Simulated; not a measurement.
# LiPd: energy and pressure over a range of volumes

Aim: scale the cell of LiPd up and down at fixed shape and fractional positions, and get the equilibrium volume and bulk modulus with LAPW, PAW and all-electron datasets made for the crystal.

Method: DFT r²SCAN, scalar-relativistic.

## (1) The system as given

The structure is hexagonal, space group P-6m2 (No. 187). Conventional cell: a = 2.776 Å, b = 2.776 Å, c = 4.106 Å, α = 90.00°, β = 90.00°, γ = 120.00°. Li (site symmetry -6m2) is surrounded by 6 Pd at 2.60 Å and 6 Li at 2.78 Å. Pd (site symmetry -6m2) is surrounded by 6 Li at 2.60 Å and 6 Pd at 2.78 Å.

As a file:

```
CELL_PARAMETERS angstrom
2.77623 0.00000 0.00000
-1.38811 2.40428 0.00000
0.00000 0.00000 4.10622
ATOMIC_POSITIONS crystal
Li 0.00000 0.00000 0.00000
Pd 0.33333 0.66667 0.50000
```

The cell is one relaxed in the Materials Project, used as it stands.

Atoms are numbered in the order of the input: Li1, Pd2.

## (2) Volume × 0.96, LAPW

The input, input.yaml:

```yaml
crystal:
  lattice:
    - [2.7387049573, 0.0, 0.0]
    - [-1.3693524786, 2.3717880665, 0.0]
    - [0.0, 0.0, 4.0507206005]
  atoms:
    - { symbol: Li, position: [0.0, 0.0, 0.0] }
    - { symbol: Pd, position: [0.3333333333, 0.6666666667, 0.5] }
kpoints:
  mp_grid: { grid: [15, 15, 9] }
scf:
  occupations: { method: fermi_dirac, width: 0.05 }
hamiltonian:
  xc: r2scan
  pseudopotentials: { kind: all_electron, lapw: { basis_error: 0.001 } }
output:
  forces: true
  stress: true
  eigenvalues: true
```

Command:

```bash
dft run input.yaml --threads 1 --pin off --max-ram 2048MiB --backend cpu --events-out ev --progress --plain --runs-dir out
```

Log, cut to the lines that bear on the results:

```text
LAPW: plane waves up to 8.410 Å⁻¹, error target 1.0e-3 eV per atom; small_component_spin mean_spin; Li in spheres of 1.200 Å, 3 of its electrons in bands, Dirac shells []; Pd in spheres of 1.369 Å, 28 of its electrons in bands, Dirac shells []
[...]
Pseudopotentials: kind: all_electron
Pseudopotential: Li, LAPW, valence charge 3, Koelling and Harmon's equation, gaussian nucleus
Pseudopotential: Pd, LAPW, valence charge 28, Koelling and Harmon's equation, gaussian nucleus
Functional definition: r2SCAN
[...]
Crystal: 2 atoms, lattice volume = 26.312 Å³
Basis set: ecut = 269.470580395027 eV, 263 PW (Γ), exchange–correlation at level 3
Bands: 20, of which v1, the nominal top of the filled ones, is band 16 counted from 1 (15 counted from 0)
Symmetry: 12 space group operations
Space group: P-6m2 (ITA 187), of the structure as read, at distance tolerance 3.0e-5 Å
k-points: 135 of 2025 (time reversal used)
[...]
SCF iter   1: F=—  HF=-137533.954220 eV  |F-HF|=—  |Δ(HF+E_count)|=         —  Δρ=7.27e-2  dr2=3.07e0  dr2_τ=5.76e0  ethr=9.89e-3  ⟨swp⟩=2.0  Hψ=17154  notcnv=0
[...]
the basis was enlarged: its passes take 1.6 MiB over the memory plan, 1 of 1 planned eigensolver slots
[...]
SCF iter   9: F=-137532.214886 eV  HF=-137532.214886 eV  |F-HF|=1.40e-9  |Δ(HF+E_count)|=   1.84e-8  Δρ=1.39e-6  dr2=1.39e-9  dr2_τ=6.76e-11  ethr=2.77e-10  ⟨swp⟩=2.8  Hψ=7633  notcnv=0
[...]
the search or the solves at the SCF's close seem to have found levels that the self-consistency loop had missed (the run counts 1). By its estimate they hold under 1e-12 electrons; where the run keeps them, the occupations were computed again with them
SCF converged after 9 iterations
Free energy (F): -137532.214886 eV
[...]
E sigma→0 (E₀):  -137532.211891 eV
Entropy (-TS):   -0.005989 eV (-2.995 meV/atom)
Fermi energy:    13.399625 eV
[...]
--- Forces (eV/Å), atoms counted from 1 ---
  atom   1  Li     0.00000000    -0.00000000     0.00000000
  atom   2  Pd    -0.00000000     0.00000000     0.00000000
[...]
--- Stress (GPa, compression-positive) ---
        4.202399      -0.000000       0.000000
        0.000000       4.202399       0.000000
        0.000000       0.000000       3.638196
  P = ⅓ Tr σ = 4.0143 GPa (40.143 kbar)
--- Band table (eV; the first three rows and the last of 135) ---
  k-point 0: bands = ["-314.1096", "-314.0991", "-314.0991", "-314.0806", "-314.0806", "-73.2027", "-38.1054", "-37.9242", "-37.9242", "-33.8706", "7.0401", "9.0949", "10.5538", "10.5538", "12.1252", "12.1252", "14.7900", "22.0781", "31.2961", "31.2961"]
[...]
```

Run time: 41 s. Hardware: 1 thread, shared host.

This run gives: pressure 4.01 GPa; no gap.

## (3) Volume × 0.96, PAW

Edit input.yaml of step 2 so:

```diff
@@ -14,3 +14,3 @@
   xc: r2scan
-  pseudopotentials: { kind: all_electron, lapw: { basis_error: 0.001 } }
+  pseudopotentials: { kind: paw }
 output:
@@ -19 +19,6 @@
   eigenvalues: true
+  efg: { contact_densities: true }
+  write_density: true
+  write_potential: true
+  elf: true
+  volumetric_format: npy
```

Command:

```bash
dft run input.yaml --threads 1 --pin off --max-ram 2048MiB --backend cpu --events-out ev --progress --plain --runs-dir out
```

Log, cut to the lines that bear on the results:

```text
Pd: output.efg is read without spin–orbit coupling, which moves field gradients at and beside such atoms by some per cent and up to a factor of two; PAW files take it under magnetization.noncollinear and magnetization.spin_orbit
[...]
Pseudopotentials: kind: paw
Pseudopotential: Li, paw, valence charge 3, recommended cutoff 500 eV (meta_gga)
Pseudopotential: Pd, paw, valence charge 18, recommended cutoff 500 eV (meta_gga)
Functional definition: r2SCAN
[...]
Crystal: 2 atoms, lattice volume = 26.312 Å³
Basis set: ecut = 500 eV, 651 PW (Γ), exchange–correlation on 80×80×120 points (64 copies of the dense FFT grid, shifted against one another)
Bands: 15, of which v1, the nominal top of the filled ones, is band 11 counted from 1 (10 counted from 0)
Symmetry: 12 space group operations
Space group: P-6m2 (ITA 187), of the structure as read, at distance tolerance 3.0e-5 Å
[...]
--- Forces (eV/Å), atoms counted from 1 ---
  atom   1  Li     0.00000000    -0.00000000     0.00000000
  atom   2  Pd    -0.00000000     0.00000000     0.00000000
[...]
--- Stress (GPa, compression-positive) ---
        4.200495       0.000000       0.000000
        0.000000       4.200495       0.000000
        0.000000       0.000000       3.657330
  P = ⅓ Tr σ = 4.0194 GPa (40.194 kbar)
--- PAW observables at the nuclei: V_zz in 10²¹ V/m², potentials from the cell's mean, atoms counted from 1 ---
  atom   1  Li V_zz =    -0.213649   η = 0.0000   by run symmetry: allowed
            electrostatic potential = -175.290889 V   contact ρ = 94.447631 e/Å³
  atom   2  Pd V_zz =   +12.296380   η = 0.0000   by run symmetry: allowed
            electrostatic potential = -7247.168536 V   contact ρ = 865089.335921 e/Å³
--- Band table (eV; the first three rows and the last of 135) ---
  k-point 0: bands = ["-74.0716", "-38.9699", "-38.7883", "-38.7883", "-34.7162", "6.1815", "8.2382", "9.6967", "9.6967", "11.2684", "11.2684", "13.9345", "21.2262", "30.4385", "30.4385"]
[...]
```

It took 18 s on 1 thread, shared host.

This run gives: pressure 4.02 GPa; no gap; Vzz Li1 -0.21 (η = 0.00), Pd2 12.30 (η = 0.00) (10²¹ V/m²).

## (4) Volume × 0.96, crystal datasets

Edit input.yaml of step 3 so:

```diff
@@ -14,3 +14,3 @@
   xc: r2scan
-  pseudopotentials: { kind: paw }
+  pseudopotentials: { kind: all_electron, datasets: crystal }
 output:
@@ -20,5 +20 @@
   efg: { contact_densities: true }
-  write_density: true
-  write_potential: true
-  elf: true
-  volumetric_format: npy
```

Command:

```bash
dft run input.yaml --threads 1 --pin off --max-ram 2048MiB --backend cpu --events-out ev --progress --plain --runs-dir out
```

Log, cut to the lines that bear on the results:

```text
[...]
Pd: output.efg is read without spin–orbit coupling, which moves field gradients at and beside such atoms by some per cent and up to a factor of two; PAW files take it under magnetization.noncollinear and magnetization.spin_orbit
[...]
Pseudopotentials: kind: all_electron
Pseudopotential: Li, paw, valence charge 3, recommended cutoff 260 eV (normal), Koelling and Harmon's equation, gaussian nucleus
Pseudopotential: Pd, paw, valence charge 18, recommended cutoff 260 eV (normal), Koelling and Harmon's equation, gaussian nucleus
Functional definition: r2SCAN
[...]
Crystal: 2 atoms, lattice volume = 26.312 Å³
Basis set: ecut = 260 eV, 263 PW (Γ), exchange–correlation on 60×60×90 points (27 copies of the dense FFT grid, shifted against one another)
Bands: 15, of which v1, the nominal top of the filled ones, is band 11 counted from 1 (10 counted from 0)
[...]
--- Forces (eV/Å), atoms counted from 1 ---
  atom   1  Li     0.00000000    -0.00000000     0.00000000
  atom   2  Pd    -0.00000000     0.00000000     0.00000000
[...]
--- Stress (GPa, compression-positive) ---
        4.197255       0.000000       0.000000
        0.000000       4.197255       0.000000
        0.000000       0.000000       3.640763
  P = ⅓ Tr σ = 4.0118 GPa (40.118 kbar)
--- PAW observables at the nuclei: V_zz in 10²¹ V/m², potentials from the cell's mean, atoms counted from 1 ---
  atom   1  Li V_zz =    -0.186715   η = 0.0000   by run symmetry: allowed
            electrostatic potential = -175.113097 V   contact ρ = 94.446646 e/Å³
  atom   2  Pd V_zz =   +12.263242   η = 0.0000   by run symmetry: allowed
            electrostatic potential = -7248.110512 V   contact ρ = 864272.553673 e/Å³
--- Band table (eV; the first three rows and the last of 135) ---
  k-point 0: bands = ["-73.2026", "-38.1050", "-37.9240", "-37.9240", "-33.8711", "7.0401", "9.0952", "10.5541", "10.5541", "12.1254", "12.1254", "14.7902", "22.0783"]
[...]
```

Wall time 28 s (1 thread, shared host).

This run gives: pressure 4.01 GPa; no gap; Vzz Li1 -0.19 (η = 0.00), Pd2 12.26 (η = 0.00) (10²¹ V/m²).

## (5) Volume × 0.98, LAPW

The input, input.yaml:

```yaml
crystal:
  lattice:
    - [2.7575931745, 0.0, 0.0]
    - [-1.3787965873, 2.3881457424, 0.0]
    - [0.0, 0.0, 4.0786574875]
  atoms:
    - { symbol: Li, position: [0.0, 0.0, 0.0] }
    - { symbol: Pd, position: [0.3333333333, 0.6666666667, 0.5] }
kpoints:
  mp_grid: { grid: [15, 15, 9] }
scf:
  occupations: { method: fermi_dirac, width: 0.05 }
hamiltonian:
  xc: r2scan
  pseudopotentials: { kind: all_electron, lapw: { basis_error: 0.001 } }
output:
  forces: true
  stress: true
  eigenvalues: true
```

Command:

```bash
dft run input.yaml --threads 1 --pin off --max-ram 2048MiB --backend cpu --events-out ev --progress --plain --runs-dir out
```

Log, cut to the lines that bear on the results:

```text
LAPW: plane waves up to 8.346 Å⁻¹, error target 1.0e-3 eV per atom; small_component_spin mean_spin; Li in spheres of 1.208 Å, 3 of its electrons in bands, Dirac shells []; Pd in spheres of 1.379 Å, 28 of its electrons in bands, Dirac shells []
[...]
Pseudopotentials: kind: all_electron
Pseudopotential: Li, LAPW, valence charge 3, Koelling and Harmon's equation, gaussian nucleus
Pseudopotential: Pd, LAPW, valence charge 28, Koelling and Harmon's equation, gaussian nucleus
Functional definition: r2SCAN
[...]
Crystal: 2 atoms, lattice volume = 26.860 Å³
Basis set: ecut = 265.36325024172 eV, 263 PW (Γ), exchange–correlation at level 3
Bands: 20, of which v1, the nominal top of the filled ones, is band 16 counted from 1 (15 counted from 0)
Symmetry: 12 space group operations
Space group: P-6m2 (ITA 187), of the structure as read, at distance tolerance 3.0e-5 Å
[...]
the basis was enlarged: its passes take 1.7 MiB over the memory plan, 1 of 1 planned eigensolver slots
[...]
SCF iter   9: F=-137532.224908 eV  HF=-137532.224908 eV  |F-HF|=2.82e-9  |Δ(HF+E_count)|=   3.22e-8  Δρ=1.83e-6  dr2=2.50e-9  dr2_τ=5.08e-11  ethr=3.69e-10  ⟨swp⟩=2.6  Hψ=7544  notcnv=0
[...]
SCF converged after 9 iterations
Free energy (F): -137532.224908 eV
[...]
E sigma→0 (E₀):  -137532.221875 eV
Entropy (-TS):   -0.006066 eV (-3.033 meV/atom)
Fermi energy:    13.030093 eV
[...]
--- Forces (eV/Å), atoms counted from 1 ---
  atom   1  Li    -0.00000000    -0.00000000     0.00000000
  atom   2  Pd     0.00000000     0.00000000     0.00000000
[...]
--- Stress (GPa, compression-positive) ---
        1.832785       0.000000       0.000000
       -0.000000       1.832785       0.000000
        0.000000       0.000000       1.976298
  P = ⅓ Tr σ = 1.8806 GPa (18.806 kbar)
--- Band table (eV; the first three rows and the last of 135) ---
[... band rows left out ...]
[...]
```

It took 42 s on 1 thread, shared host.

Result: pressure 1.88 GPa; no gap.

## (6) Volume × 0.98, PAW

Edit input.yaml of step 5 so:

```diff
@@ -14,3 +14,3 @@
   xc: r2scan
-  pseudopotentials: { kind: all_electron, lapw: { basis_error: 0.001 } }
+  pseudopotentials: { kind: paw }
 output:
@@ -19 +19,6 @@
   eigenvalues: true
+  efg: { contact_densities: true }
+  write_density: true
+  write_potential: true
+  elf: true
+  volumetric_format: npy
```

Command:

```bash
dft run input.yaml --threads 1 --pin off --max-ram 2048MiB --backend cpu --events-out ev --progress --plain --runs-dir out
```

Log, cut to the lines that bear on the results:

```text
Pd: output.efg is read without spin–orbit coupling, which moves field gradients at and beside such atoms by some per cent and up to a factor of two; PAW files take it under magnetization.noncollinear and magnetization.spin_orbit
[...]
Pseudopotentials: kind: paw
Pseudopotential: Li, paw, valence charge 3, recommended cutoff 500 eV (meta_gga)
Pseudopotential: Pd, paw, valence charge 18, recommended cutoff 500 eV (meta_gga)
Functional definition: r2SCAN
[...]
Crystal: 2 atoms, lattice volume = 26.860 Å³
Basis set: ecut = 500 eV, 651 PW (Γ), exchange–correlation on 96×96×120 points (64 copies of the dense FFT grid, shifted against one another)
Bands: 15, of which v1, the nominal top of the filled ones, is band 11 counted from 1 (10 counted from 0)
Symmetry: 12 space group operations
Space group: P-6m2 (ITA 187), of the structure as read, at distance tolerance 3.0e-5 Å
[...]
--- Forces (eV/Å), atoms counted from 1 ---
  atom   1  Li    -0.00000000    -0.00000000     0.00000000
  atom   2  Pd     0.00000000     0.00000000     0.00000000
[...]
--- Stress (GPa, compression-positive) ---
        1.830979      -0.000000       0.000000
        0.000000       1.830979       0.000000
        0.000000       0.000000       1.994384
  P = ⅓ Tr σ = 1.8854 GPa (18.854 kbar)
--- PAW observables at the nuclei: V_zz in 10²¹ V/m², potentials from the cell's mean, atoms counted from 1 ---
  atom   1  Li V_zz =    -0.209219   η = 0.0000   by run symmetry: allowed
            electrostatic potential = -174.893309 V   contact ρ = 94.424428 e/Å³
  atom   2  Pd V_zz =   +11.833666   η = 0.0000   by run symmetry: allowed
            electrostatic potential = -7246.841523 V   contact ρ = 865087.190365 e/Å³
--- Band table (eV; the first three rows and the last of 135) ---
  k-point 0: bands = ["-74.3596", "-39.2584", "-39.0884", "-39.0884", "-35.0732", "5.9416", "7.9955", "9.4260", "9.4260", "10.9406", "10.9406", "13.6053", "20.7259", "29.8911", "29.8911"]
[...]
```

Wall time 20 s (1 thread, shared host).

In short: pressure 1.89 GPa; no gap; Vzz Li1 -0.21 (η = 0.00), Pd2 11.83 (η = 0.00) (10²¹ V/m²).

## (7) Volume × 1.02, LAPW

The input, input.yaml:

```yaml
crystal:
  lattice:
    - [2.7946122654, 0.0, 0.0]
    - [-1.3973061327, 2.4202052155, 0.0]
    - [0.0, 0.0, 4.1334111014]
  atoms:
    - { symbol: Li, position: [0.0, 0.0, 0.0] }
    - { symbol: Pd, position: [0.3333333333, 0.6666666667, 0.5] }
kpoints:
  mp_grid: { grid: [15, 15, 9] }
scf:
  occupations: { method: fermi_dirac, width: 0.05 }
hamiltonian:
  xc: r2scan
  pseudopotentials: { kind: all_electron, lapw: { basis_error: 0.001 } }
output:
  forces: true
  stress: true
  eigenvalues: true
```

Command:

```bash
dft run input.yaml --threads 1 --pin off --max-ram 2048MiB --backend cpu --events-out ev --progress --plain --runs-dir out
```

Log, cut to the lines that bear on the results:

```text
LAPW: plane waves up to 8.221 Å⁻¹, error target 1.0e-3 eV per atom; small_component_spin mean_spin; Li in spheres of 1.225 Å, 3 of its electrons in bands, Dirac shells []; Pd in spheres of 1.397 Å, 28 of its electrons in bands, Dirac shells []
[...]
Pseudopotentials: kind: all_electron
Pseudopotential: Li, LAPW, valence charge 3, Koelling and Harmon's equation, gaussian nucleus
Pseudopotential: Pd, LAPW, valence charge 28, Koelling and Harmon's equation, gaussian nucleus
Functional definition: r2SCAN
[...]
Crystal: 2 atoms, lattice volume = 27.956 Å³
Basis set: ecut = 257.52683187807753 eV, 263 PW (Γ), exchange–correlation at level 3
Bands: 20, of which v1, the nominal top of the filled ones, is band 16 counted from 1 (15 counted from 0)
Symmetry: 12 space group operations
Space group: P-6m2 (ITA 187), of the structure as read, at distance tolerance 3.0e-5 Å
[...]
the basis was enlarged: its passes take 1.6 MiB over the memory plan, 1 of 1 planned eigensolver slots
[...]
SCF iter   9: F=-137532.225056 eV  HF=-137532.225056 eV  |F-HF|=7.16e-9  |Δ(HF+E_count)|=   5.65e-8  Δρ=2.73e-6  dr2=6.03e-9  dr2_τ=3.00e-11  ethr=5.66e-10  ⟨swp⟩=2.4  Hψ=7479  notcnv=0
[...]
SCF converged after 9 iterations
Free energy (F): -137532.225056 eV
[...]
E sigma→0 (E₀):  -137532.221952 eV
Entropy (-TS):   -0.006206 eV (-3.103 meV/atom)
Fermi energy:    12.337857 eV
[...]
--- Forces (eV/Å), atoms counted from 1 ---
  atom   1  Li     0.00000000     0.00000000     0.00000000
  atom   2  Pd    -0.00000000    -0.00000000     0.00000000
[...]
--- Stress (GPa, compression-positive) ---
       -2.104193      -0.000000       0.000000
       -0.000000      -2.104193       0.000000
        0.000000       0.000000      -0.868348
  P = ⅓ Tr σ = -1.6922 GPa (-16.922 kbar)
--- Band table (eV; the first three rows and the last of 135) ---
[... band rows left out ...]
[...]
```

Wall time 41 s (1 thread, shared host).

Read from it: pressure -1.69 GPa; no gap.

## (8) Volume × 1.02, PAW

Edit input.yaml of step 7 so:

```diff
@@ -14,3 +14,3 @@
   xc: r2scan
-  pseudopotentials: { kind: all_electron, lapw: { basis_error: 0.001 } }
+  pseudopotentials: { kind: paw }
 output:
@@ -19 +19,2 @@
   eigenvalues: true
+  efg: { contact_densities: true }
```

Command:

```bash
dft run input.yaml --threads 1 --pin off --max-ram 2048MiB --backend cpu --events-out ev --progress --plain --runs-dir out
```

Log, cut to the lines that bear on the results:

```text
Pd: output.efg is read without spin–orbit coupling, which moves field gradients at and beside such atoms by some per cent and up to a factor of two; PAW files take it under magnetization.noncollinear and magnetization.spin_orbit
[...]
Pseudopotentials: kind: paw
Pseudopotential: Li, paw, valence charge 3, recommended cutoff 500 eV (meta_gga)
Pseudopotential: Pd, paw, valence charge 18, recommended cutoff 500 eV (meta_gga)
Functional definition: r2SCAN
[...]
Crystal: 2 atoms, lattice volume = 27.956 Å³
Basis set: ecut = 500 eV, 723 PW (Γ), exchange–correlation on 96×96×128 points (64 copies of the dense FFT grid, shifted against one another)
Bands: 15, of which v1, the nominal top of the filled ones, is band 11 counted from 1 (10 counted from 0)
Symmetry: 12 space group operations
Space group: P-6m2 (ITA 187), of the structure as read, at distance tolerance 3.0e-5 Å
[...]
--- Forces (eV/Å), atoms counted from 1 ---
  atom   1  Li     0.00000000     0.00000000     0.00000000
  atom   2  Pd    -0.00000000    -0.00000000     0.00000000
[...]
--- Stress (GPa, compression-positive) ---
       -2.105226      -0.000000       0.000000
        0.000000      -2.105226       0.000000
        0.000000       0.000000      -0.850630
  P = ⅓ Tr σ = -1.6870 GPa (-16.870 kbar)
--- PAW observables at the nuclei: V_zz in 10²¹ V/m², potentials from the cell's mean, atoms counted from 1 ---
  atom   1  Li V_zz =    -0.206323   η = 0.0000   by run symmetry: allowed
            electrostatic potential = -174.140243 V   contact ρ = 94.381858 e/Å³
  atom   2  Pd V_zz =   +10.969979   η = 0.0000   by run symmetry: allowed
            electrostatic potential = -7246.230128 V   contact ρ = 865083.087946 e/Å³
--- Band table (eV; the first three rows and the last of 135) ---
  k-point 0: bands = ["-74.8999", "-39.8002", "-39.6504", "-39.6504", "-35.7511", "5.4938", "7.5402", "8.9165", "8.9165", "10.3256", "10.3256", "12.9870", "19.7834", "28.8536", "28.8536"]
[...]
```

It took 14 s on 1 thread, shared host.

Read from it: pressure -1.69 GPa; no gap; Vzz Li1 -0.21 (η = 0.00), Pd2 10.97 (η = 0.00) (10²¹ V/m²).

## (9) Volume × 1.04, LAPW

The input, input.yaml:

```yaml
crystal:
  lattice:
    - [2.8127596067, 0.0, 0.0]
    - [-1.4063798034, 2.4359212742, 0.0]
    - [0.0, 0.0, 4.1602521853]
  atoms:
    - { symbol: Li, position: [0.0, 0.0, 0.0] }
    - { symbol: Pd, position: [0.3333333333, 0.6666666667, 0.5] }
kpoints:
  mp_grid: { grid: [15, 15, 9] }
scf:
  occupations: { method: fermi_dirac, width: 0.05 }
hamiltonian:
  xc: r2scan
  pseudopotentials: { kind: all_electron, lapw: { basis_error: 0.001 } }
output:
  forces: true
  stress: true
  eigenvalues: true
```

Command:

```bash
dft run input.yaml --threads 1 --pin off --max-ram 2048MiB --backend cpu --events-out ev --progress --plain --runs-dir out
```

Log, cut to the lines that bear on the results:

```text
LAPW: plane waves up to 8.162 Å⁻¹, error target 1.0e-3 eV per atom; small_component_spin mean_spin; Li in spheres of 1.233 Å, 3 of its electrons in bands, Dirac shells []; Pd in spheres of 1.406 Å, 28 of its electrons in bands, Dirac shells []
[...]
Pseudopotentials: kind: all_electron
Pseudopotential: Li, LAPW, valence charge 3, Koelling and Harmon's equation, gaussian nucleus
Pseudopotential: Pd, LAPW, valence charge 28, Koelling and Harmon's equation, gaussian nucleus
Functional definition: r2SCAN
[...]
Crystal: 2 atoms, lattice volume = 28.505 Å³
Basis set: ecut = 253.8024173461304 eV, 263 PW (Γ), exchange–correlation at level 3
Bands: 20, of which v1, the nominal top of the filled ones, is band 16 counted from 1 (15 counted from 0)
Symmetry: 12 space group operations
Space group: P-6m2 (ITA 187), of the structure as read, at distance tolerance 3.1e-5 Å
[...]
the basis was enlarged: its passes take 1.6 MiB over the memory plan, 1 of 1 planned eigensolver slots
[...]
SCF iter   9: F=-137532.216656 eV  HF=-137532.216656 eV  |F-HF|=1.20e-8  |Δ(HF+E_count)|=   7.10e-8  Δρ=3.36e-6  dr2=9.54e-9  dr2_τ=4.05e-11  ethr=6.71e-10  ⟨swp⟩=2.4  Hψ=7460  notcnv=0
[...]
SCF converged after 9 iterations
Free energy (F): -137532.216656 eV
[...]
E sigma→0 (E₀):  -137532.213527 eV
Entropy (-TS):   -0.006258 eV (-3.129 meV/atom)
Fermi energy:    12.013085 eV
[...]
--- Forces (eV/Å), atoms counted from 1 ---
  atom   1  Li     0.00000000    -0.00000000     0.00000000
  atom   2  Pd     0.00000000     0.00000000     0.00000000
[...]
--- Stress (GPa, compression-positive) ---
       -3.730986       0.000000       0.000000
        0.000000      -3.730986       0.000000
        0.000000       0.000000      -2.084091
  P = ⅓ Tr σ = -3.1820 GPa (-31.820 kbar)
--- Band table (eV; the first three rows and the last of 135) ---
[... band rows left out ...]
[...]
```

Wall time 41 s (1 thread, shared host).

This run gives: pressure -3.18 GPa; no gap.

[end of part 1 of 2]
